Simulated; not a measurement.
# BeSe (F-43m): notebook

Aim: see how the results for BeSe move with the level of theory and the settings. Levels: RPBE, PBEsol+D4. Tasks: relaxation of cell and atoms.

Program: an electronic-structure code. These are calculated values, not measurements. Logs are shortened: lines on timing, memory, paths and dates and some standing lists are left out, and cuts for length are marked.

## Step 1: The crystal as given

It takes space group F-43m (No. 216, cubic). Conventional cell: a = 5.070 Å, b = 5.070 Å, c = 5.070 Å, α = 90.00°, β = 90.00°, γ = 90.00°. Se (site symmetry -43m) is surrounded by 4 Be at 2.20 Å. Be (site symmetry -43m) is surrounded by 4 Se at 2.20 Å.

## Step 2: Relaxation of cell and atoms, RPBE

input.yaml

```yaml
crystal:
  lattice:
    - [0.0, 2.535, 2.535]
    - [2.535, 0.0, 2.535]
    - [2.535, 2.535, 0.0]
  atoms:
    - { symbol: Se, position: [0.75, 0.75, 0.75] }
    - { symbol: Be, position: [0.0, 0.0, 0.0] }
hamiltonian:
  xc: rpbe
  pseudopotentials: { kind: paw }
kpoints:
  mp_grid: { grid: [9, 9, 9] }
scf:
  occupations: { method: fermi_dirac, width: 0.05 }
output:
  forces: true
  stress: true
  eigenvalues: true
relax:
  f_tol: 0.01
  max_steps: 40
  cell: { stress_tol: 0.05 }
```

Potentials or basis: built-in PAW.

The run is started by

```bash
dft run input.yaml --threads 2 --pin off --max-ram 5632MiB --backend cpu --events-out ev --progress --plain --runs-dir out
```

Output:

```text
Warning: RAYON_NUM_THREADS=2 ignored (pool sized by the plan → 2); use --threads N
Engine: dft, x86_64-unknown-linux-gnu
Pseudopotentials: kind: paw
Pseudopotential: Se, paw, valence charge 16, recommended cutoff 420 eV (normal), Se.paw
Pseudopotential: Be, paw, valence charge 2, recommended cutoff 420 eV (normal), Be.paw
Functional definition: RPBE
  parameter kappa = 0.804
  parameter beta = 0.06672455060314922
  exchange = rpbe_x(kappa = kappa, mu = beta*pi^2/3)
  correlation = pbe_c(beta = beta)
Crystal: 2 atoms, lattice volume = 32.581 Å³
Basis set: ecut = 420 eV, 609 PW (Γ), exchange–correlation on 48×48×48 points (8 copies of the dense FFT grid, shifted against one another)
Bands: 13, of which v1, the nominal top of the filled ones, is band 9 counted from 1 (8 counted from 0)
Symmetry: 24 space group operations
Space group: F-43m (ITA 216), of the structure as read, at distance tolerance 3.2e-5 Å
k-points: 35 of 729 (time reversal used)
Non-local potential: Se, projectors of the file, l = 0: 2, l = 1: 2, l = 2: 3, l = 3: 1
Non-local potential: Be, projectors of the file, l = 0: 2, l = 1: 2, l = 2: 1
PAW form: soft (Blöchl's): semilocal exchange-correlation on the pseudo side does not see the compensation charge
PAW frozen core: Se, regenerated for the run's functional, and the local potential with it (the file was generated under x = pbe(κ = 0.804, μ = 0.2195149727645171), c = pbe(β = 0.06672455060314922))
PAW frozen core: Be, regenerated for the run's functional, and the local potential with it (the file was generated under x = pbe(κ = 0.804, μ = 0.2195149727645171), c = pbe(β = 0.06672455060314922))
PAW one-centre angular grid: Se, 590 points (default); XC on 64 Gauss nodes
PAW one-centre angular grid: Be, 110 points (default); XC on 64 Gauss nodes
Initial density: superposition of atomic densities (neutral atoms: chi_scale 0, normalization atom), corrected by the library's trained network
Initial wavefunctions: pseudopotential atomic-orbital guess
Functional: x = rpbe, c = pbe(β = 0.06672455060314922)
SCF iter   1: F=—  HF=-5570.304551 eV  |F-HF|=—  |Δ(HF+E_count)|=         —  Δρ=1.70e-3  dr2=5.47e-4  ethr=1.77e-3  ⟨swp⟩=5.7  Hψ=2729  notcnv=0
preconditioner: auto → none  [insulator: Δε(μ)=2.708 eV  Ē_g=12.463 eV  σ=0.050 eV  W_gap=1.00  n_scr=8 (ndim 8)  ℏωp=18.4 eV  f_vac=0.008  D(μ)=0.00/eV (n_scr^D=0)  ε∞_Penn≈3.2]
SCF iter   2: F=—  HF=-5570.304567 eV  |F-HF|=—  |Δ(HF+E_count)|=   1.55e-5  Δρ=1.10e-3  dr2=2.15e-4  ethr=3.04e-6  ⟨swp⟩=2.0  Hψ=1057  notcnv=0
SCF iter   3: F=—  HF=-5570.304596 eV  |F-HF|=—  |Δ(HF+E_count)|=   2.89e-5  Δρ=4.14e-4  dr2=2.66e-5  ethr=1.20e-6  ⟨swp⟩=2.6  Hψ=684  notcnv=0
SCF iter   4: F=—  HF=-5570.304659 eV  |F-HF|=—  |Δ(HF+E_count)|=   6.28e-5  Δρ=8.71e-5  dr2=3.80e-6  ethr=1.48e-7  ⟨swp⟩=2.0  Hψ=579  notcnv=0
iter 5 did not close the SCF: its close was put off for the readings that it lacked (scf_convergence_deferred on its scf_iter line)
SCF iter   5: F=-5570.304658 eV  HF=-5570.304658 eV  |F-HF|=2.22e-8  |Δ(HF+E_count)|=   6.85e-7  Δρ=1.57e-5  dr2=8.86e-8  ethr=2.11e-8  ⟨swp⟩=2.0  Hψ=595  notcnv=0
SCF iter   6: F=-5570.304658 eV  HF=-5570.304658 eV  |F-HF|=7.69e-9  |Δ(HF+E_count)|=   1.08e-8  Δρ=5.22e-6  dr2=1.14e-8  ethr=4.92e-10  ⟨swp⟩=2.7  Hψ=1591  notcnv=0
SCF 1 converged in 6 iterations: F = -5570.304658 eV  dr2 = 1.14e-8
relax step   1: F+E_penalty+E_count = -5570.30465798 eV  Δ(F+E_penalty+E_count) = +0.000e0 eV  max|allowed force component| = 1.914e-16 eV/Å  Δτ_max = 0.0000 Å  P = +7.534 GPa  Ω = 32.581 Å³  (6 SCF iters, dr2 threshold 1.00e-7 eV, accepted)
Crystal: 2 atoms, lattice volume = 34.837 Å³
Basis set: ecut = 420 eV, 701 PW (Γ), exchange–correlation on 48×48×48 points (8 copies of the dense FFT grid, shifted against one another)
Initial density: handed on by an earlier stage of this run
Initial wavefunctions: those handed on with the density
iter 1 solved again at ethr=6.24e-5 eV; its pass at ethr=3.10e-3 eV (dr2=1.12e-2 eV) is discarded
SCF iter   1: F=—  HF=-5570.369349 eV  |F-HF|=—  |Δ(HF+E_count)|=         —  Δρ=4.49e-3  dr2=1.13e-2  ethr=6.24e-5  ⟨swp⟩=1.2  Hψ=3329  notcnv=0
preconditioner: auto → none  [insulator: Δε(μ)=2.921 eV  Ē_g=12.080 eV  σ=0.050 eV  W_gap=1.00  n_scr=14 (ndim 8)  ℏωp=17.8 eV  f_vac=0.023  D(μ)=0.00/eV (n_scr^D=0)  ε∞_Penn≈3.2]
[... 14 lines left out ...]
SCF iter   4: F=—  HF=-5570.371072 eV  |F-HF|=—  |Δ(HF+E_count)|=   3.23e-6  Δρ=3.41e-5  dr2=4.44e-7  ethr=2.33e-8  ⟨swp⟩=2.0  Hψ=770  notcnv=0
SCF iter   5: F=-5570.371073 eV  HF=-5570.371073 eV  |F-HF|=1.24e-7  |Δ(HF+E_count)|=   7.11e-7  Δρ=1.33e-5  dr2=4.44e-8  ethr=1.11e-9  ⟨swp⟩=6.7  Hψ=2422  notcnv=0
SCF 3 converged in 5 iterations: F = -5570.371073 eV  dr2 = 4.44e-8
relax step   3: F+E_penalty+E_count = -5570.37107317 eV  Δ(F+E_penalty+E_count) = -3.961e-3 eV  max|allowed force component| = 8.146e-17 eV/Å  Δτ_max = 0.0000 Å  P = +0.190 GPa  Ω = 35.537 Å³  energy of the carried Pulay correction = -2.441e-4 eV  (5 SCF iters, dr2 threshold 2.00e-7 eV, accepted)
Crystal: 2 atoms, lattice volume = 35.629 Å³
iter 1 solved again at ethr=8.83e-8 eV; its pass at ethr=3.10e-3 eV (dr2=1.59e-5 eV) is discarded
SCF iter   1: F=—  HF=-5570.371114 eV  |F-HF|=—  |Δ(HF+E_count)|=         —  Δρ=1.62e-4  dr2=1.52e-5  ethr=8.83e-8  ⟨swp⟩=2.2  Hψ=3195  notcnv=0
preconditioner: auto → none  [insulator: Δε(μ)=2.917 eV  Ē_g=11.915 eV  σ=0.050 eV  W_gap=1.00  n_scr=14 (ndim 8)  ℏωp=17.6 eV  f_vac=0.017  D(μ)=0.00/eV (n_scr^D=0)  ε∞_Penn≈3.2]
SCF iter   2: F=—  HF=-5570.371122 eV  |F-HF|=—  |Δ(HF+E_count)|=   8.17e-6  Δρ=5.72e-5  dr2=1.99e-6  ethr=8.45e-8  ⟨swp⟩=1.5  Hψ=504  notcnv=0
SCF iter   3: F=-5570.371123 eV  HF=-5570.371123 eV  |F-HF|=7.98e-8  |Δ(HF+E_count)|=   4.57e-7  Δρ=1.40e-5  dr2=6.75e-8  ethr=5.03e-10  ⟨swp⟩=4.7  Hψ=2431  notcnv=0
SCF 4 converged in 3 iterations: F = -5570.371123 eV  dr2 = 6.75e-8
relax step   4: F+E_penalty+E_count = -5570.37112295 eV  Δ(F+E_penalty+E_count) = -4.978e-5 eV  max|allowed force component| = 6.129e-17 eV/Å  Δτ_max = 0.0000 Å  P = +0.007 GPa  Ω = 35.629 Å³  energy of the carried Pulay correction = -2.513e-4 eV  (3 SCF iters, dr2 threshold 9.05e-8 eV, accepted)
Basis set: ecut = 420 eV, 725 PW (Γ), exchange–correlation on 50×50×50 points (8 copies of the dense FFT grid, shifted against one another)
Initial wavefunctions: pseudopotential atomic-orbital guess (no wavefunctions were taken with the density)
iter 1 solved again at ethr=9.27e-7 eV; its pass at ethr=3.10e-3 eV (dr2=1.67e-4 eV) is discarded
SCF iter   1: F=—  HF=-5570.361558 eV  |F-HF|=—  |Δ(HF+E_count)|=         —  Δρ=1.09e-3  dr2=1.42e-5  ethr=9.27e-7  ⟨swp⟩=2.0  Hψ=3776  notcnv=0
preconditioner: auto → none  [insulator: Δε(μ)=2.930 eV  Ē_g=11.918 eV  σ=0.050 eV  W_gap=1.00  n_scr=14 (ndim 8)  ℏωp=17.6 eV  f_vac=0.018  D(μ)=0.00/eV (n_scr^D=0)  ε∞_Penn≈3.2]
SCF iter   2: F=—  HF=-5570.368976 eV  |F-HF|=—  |Δ(HF+E_count)|=   7.42e-3  Δρ=5.47e-4  dr2=3.31e-6  ethr=7.90e-8  ⟨swp⟩=2.0  Hψ=608  notcnv=0
SCF iter   3: F=—  HF=-5570.370932 eV  |F-HF|=—  |Δ(HF+E_count)|=   1.96e-3  Δρ=2.50e-4  dr2=9.89e-7  ethr=1.84e-8  ⟨swp⟩=2.0  Hψ=595  notcnv=0
SCF iter   4: F=—  HF=-5570.371437 eV  |F-HF|=—  |Δ(HF+E_count)|=   5.05e-4  Δρ=2.87e-5  dr2=1.02e-7  ethr=5.49e-9  ⟨swp⟩=2.1  Hψ=622  notcnv=0
SCF iter   5: F=—  HF=-5570.371443 eV  |F-HF|=—  |Δ(HF+E_count)|=   5.56e-6  Δρ=2.69e-6  dr2=2.05e-9  ethr=5.67e-10  ⟨swp⟩=2.0  Hψ=767  notcnv=0
SCF iter   6: F=—  HF=-5570.371443 eV  |F-HF|=—  |Δ(HF+E_count)|=   1.32e-8  Δρ=5.59e-7  dr2=1.99e-10  ethr=1.14e-11  ⟨swp⟩=2.0  Hψ=600  notcnv=0
SCF iter   7: F=—  HF=-5570.371443 eV  |F-HF|=—  |Δ(HF+E_count)|=  6.08e-10  Δρ=2.52e-7  dr2=3.86e-11  ethr=1.10e-12  ⟨swp⟩=2.0  Hψ=595  notcnv=0
SCF iter   8: F=-5570.371443 eV  HF=-5570.371443 eV  |F-HF|=2.73e-12  |Δ(HF+E_count)|=  7.91e-11  Δρ=6.22e-8  dr2=2.49e-12  ethr=1.00e-12  ⟨swp⟩=5.0  Hψ=1679  notcnv=0
SCF 5 converged in 8 iterations: F = -5570.371443 eV  dr2 = 2.49e-12
relax step   5: F+E_penalty+E_count = -5570.37144272 eV  Δ(F+E_penalty+E_count) = -3.198e-4 eV  max|allowed force component| = 6.395e-17 eV/Å  Δτ_max = 0.0000 Å  P = +0.014 GPa  Ω = 35.629 Å³  stress off target by 1.44e-2 GPa  SCF on the basis re-selected at this cell (its energy is not comparable with the rows above)  (8 SCF iters)
basis re-selected at this cell: Δ(F+E_penalty+E_count) = -3.198e-4 eV, ΔP = +0.008 GPa vs the last step (what re-selecting the basis moved, of the pressure what is left beyond the Pulay correction that the steps carried, after the strain that the cell walked since its last selection, with what the two solves' SCF thresholds leave and, on support functions, any second-order correction that the steps lacked; it is no measure of the basis error at this ecutwfc). The dense FFT grid was sized anew with the basis: this SCF ran on 25×25×25 points, the steps before it on 24×24×24, so part of this shift can come from that change (see relax.cell in the input reference). This SCF's stress stands 1.44e-2 GPa from its target on what of the cell is left free (relax.cell.stress_tol is 5.00e-2 GPa) and its largest allowed force component is 6.39e-17 eV/Å (relax.f_tol is 1.00e-2 eV/Å): within both
SCF converged after 8 iterations
Free energy (F): -5570.371443 eV
Harris-Foulkes:  -5570.371443 eV  (|F-HF|=2.73e-12)
Internal energy: -5570.371443 eV  (E = F + TS)
E sigma→0 (E₀):  -5570.371443 eV
Fermi energy:    7.924253 eV
--- Per-component energies (eV) ---
  E_band       = -389.839270
  E_kinetic    = 137.861616
  E_local      = -2563.609646  (includes V_loc(G=0)·N_el)
  E_nonlocal   = -593.690550
  E_hartree    = 1263.809470
  E_xc         = -123.818183
  E_vxc        = -118.458530  (∫ρ·V_xc dr)
  E_paw        = -1976.794349  (= ΣΔE_a)
  E_vpaw       = 220.439397  (= ΣTr[D̂ρ^β])
  E_aug_tail   = -0.000558  (compensation charges beyond the density's cutoff)
  E_ewald      = -1713.848179
  E_core_change = -0.281065  (= ΣΔE_core)
  E_smearing   = -0.000000  (= −TS)
  E_closure    = -0.000000  (closes the sum)
  Σ components = -5570.371443   (vs F -5570.371443, Δ=0.00e0)
--- Forces (eV/Å), atoms counted from 1 ---
  atom   1  Se     0.00000000     0.00000000     0.00000000
  atom   2  Be     0.00000000     0.00000000     0.00000000
  max |Σ_I F_I| component: 1.31e-16 eV/Å
--- Stress (GPa, compression-positive) ---
        0.014411      -0.000000       0.000000
       -0.000000       0.014411       0.000000
        0.000000       0.000000       0.014411
  P = ⅓ Tr σ = 0.0144 GPa (0.144 kbar)
--- Band table (eV; the first three rows and the last of 35) ---
  k-point 0: bands = ["-40.0929", "-40.0929", "-40.0929", "-40.0877", "-40.0877", "-7.0057", "6.4769", "6.4769", "6.4769", "10.6494", "11.5510", "11.5510", "11.5510"]
  k-point 1: bands = ["-40.0928", "-40.0928", "-40.0928", "-40.0877", "-40.0877", "-6.8924", "5.4472", "6.3201", "6.3201", "10.9675", "11.8176", "11.8176", "12.2829"]
  k-point 2: bands = ["-40.0927", "-40.0926", "-40.0926", "-40.0877", "-40.0877", "-6.5780", "3.6795", "5.9837", "5.9837", "10.9337", "12.3138", "12.3138", "14.1416"]
  k-point 34: bands = ["-40.0925", "-40.0922", "-40.0916", "-40.0879", "-40.0874", "-5.3639", "2.1629", "2.9659", "3.6950", "12.3625", "13.2861", "13.6712", "15.3559"]
--- Relaxed structure (4 steps of the walk, 4 accepted, 1 SCFs on fresh bases) ---
  F+E_penalty+E_count = -5570.37144272 eV   max|allowed force component| = 6.395e-17 eV/Å   (the final SCF, on the basis selected at the relaxed cell)
  cell:  # Å, volume = 35.6294 Å³
    - [1.019074406579118e-32, 2.6117171885935164, 2.6117171885935164]
    - [2.6117171885935164, 3.210084380724221e-33, 2.6117171885935164]
    - [2.6117171885935164, 2.6117171885935164, 6.776844803751134e-33]
  atoms:
    - { symbol: Se, position: [0.7500000000000001, 0.7500000000000001, 0.7500000000000001] }
    - { symbol: Be, position: [9.016574932544004e-34, -9.269820158630426e-34, -1.0979225434713772e-33] }
```

Run time: 11 s. Hardware: 2 threads of Intel Xeon at 2.50GHz (Skylake/Cascade Lake), shared host; peak memory 0.35 GiB.

Results:

* Free energy: -5570.3714 eV
* Relaxed volume: 17.81 Å³/atom
* Relaxed cell: a = 3.694 Å, b = 3.694 Å, c = 3.694 Å, α = 60.00°, β = 60.00°, γ = 60.00°
* Space group after relaxing (to 0.05 Å): F-43m (No. 216)
* Energy gained by relaxing: 33.4 meV/atom
* Ionic steps: 5
* Pressure after relaxing: 0.0 GPa
* Band gap on the k mesh: 2.91 eV, indirect (least direct gap 4.17 eV)

The path:
| step | energy change (eV) | largest force (eV/Å) | volume (Å³) |
| --- | --- | --- | --- |
| 1 | 0.0000 | 0.0000 | 32.58 |
| 2 | -0.0625 | 0.0000 | 34.84 |
| 3 | -0.0664 | 0.0000 | 35.54 |
| 4 | -0.0665 | 0.0000 | 35.63 |
| 5 | -0.0668 | 0.0000 | 35.63 |

Final structure:
```cif
data_structure
_symmetry_space_group_name_H-M 'P 1'
_symmetry_Int_Tables_number 1
_cell_length_a 3.6935
_cell_length_b 3.6935
_cell_length_c 3.6935
_cell_angle_alpha 60.000
_cell_angle_beta 60.000
_cell_angle_gamma 60.000
_cell_volume 35.63
loop_
_atom_site_label
_atom_site_type_symbol
_atom_site_fract_x
_atom_site_fract_y
_atom_site_fract_z
_atom_site_occupancy
Se1 Se 0.75000 0.75000 0.75000 1
Be1 Be 0.00000 0.00000 0.00000 1
```

Levels at points of the mesh, in eV from the valence-band top:
```tsv
k point	band 6	band 7	band 8	band 9	band 10	band 11	band 12	band 13
(0.00, 0.00, 0.00)	-13.48	0.00	0.00	0.00	4.17	5.07	5.07	5.07
```

Caveat: odd divisions of the mesh miss points on the zone boundary, where band edges often lie, so the gap on the mesh can be too wide; the plane-wave basis is chosen anew once the cell has moved, so the energies of steps on either side of that aren't comparable; the PAW data sets come from PBE, with cores solved anew for the run's functional, which leaves a small shift of forces and pressure. RPBE gaps usually lie below the measured ones, often by a third to a half.

## Step 3: Relaxation of cell and atoms, PBEsol+D4

Changes to input.yaml since step 2:

```diff
@@ -9,4 +9,5 @@
 hamiltonian:
-  xc: rpbe
+  xc: pbesol
   pseudopotentials: { kind: paw }
+  dispersion: d4
 kpoints:
```

Potentials or basis: built-in PAW.

The run is started by

```bash
dft run input.yaml --threads 2 --pin off --max-ram 5632MiB --backend cpu --events-out ev --progress --plain --runs-dir out
```

Run time: 7.5 s. Hardware: 2 threads of Intel Xeon at 2.50GHz (Skylake/Cascade Lake), shared host; peak memory 0.34 GiB.

The run converged. Its results:

```
Free energy                            : -5516.4789 eV
Relaxed volume                         : 16.57 Å³/atom
Relaxed cell                           : a = 3.606 Å, b = 3.606 Å, c = 3.606 Å, α = 60.00°, β = 60.00°, γ = 60.00°
Space group after relaxing (to 0.05 Å) : F-43m (No. 216)
Energy gained by relaxing              : 1.3 meV/atom
Ionic steps                            : 4
Pressure after relaxing                : 0.0 GPa
Band gap on the k mesh                 : 2.51 eV, indirect (least direct gap 4.41 eV)
```

Step by step:
| step | energy change (eV) | largest force (eV/Å) | volume (Å³) |
| --- | --- | --- | --- |
| 1 | 0.0000 | 0.0000 | 32.58 |
| 2 | -0.0024 | 0.0000 | 33.01 |
| 3 | -0.0025 | 0.0000 | 33.15 |
| 4 | -0.0026 | 0.0000 | 33.15 |

Final structure:
```
CELL_PARAMETERS angstrom
0.00000 2.54955 2.54955
2.54955 0.00000 2.54955
2.54955 2.54955 0.00000
ATOMIC_POSITIONS crystal
Se 0.75000 0.75000 0.75000
Be 0.00000 0.00000 0.00000
```

Levels at points of the mesh, in eV from the valence-band top:
```tsv
k point	band 6	band 7	band 8	band 9	band 10	band 11	band 12	band 13
(0.00, 0.00, 0.00)	-14.00	0.00	0.00	0.00	4.41	4.99	4.99	4.99
```

Caveat: odd divisions of the mesh miss points on the zone boundary, where band edges often lie, so the gap on the mesh can be too wide; the plane-wave basis is chosen anew once the cell has moved, so the energies of steps on either side of that aren't comparable; the PAW data sets come from PBE, with cores solved anew for the run's functional, which leaves a small shift of forces and pressure.
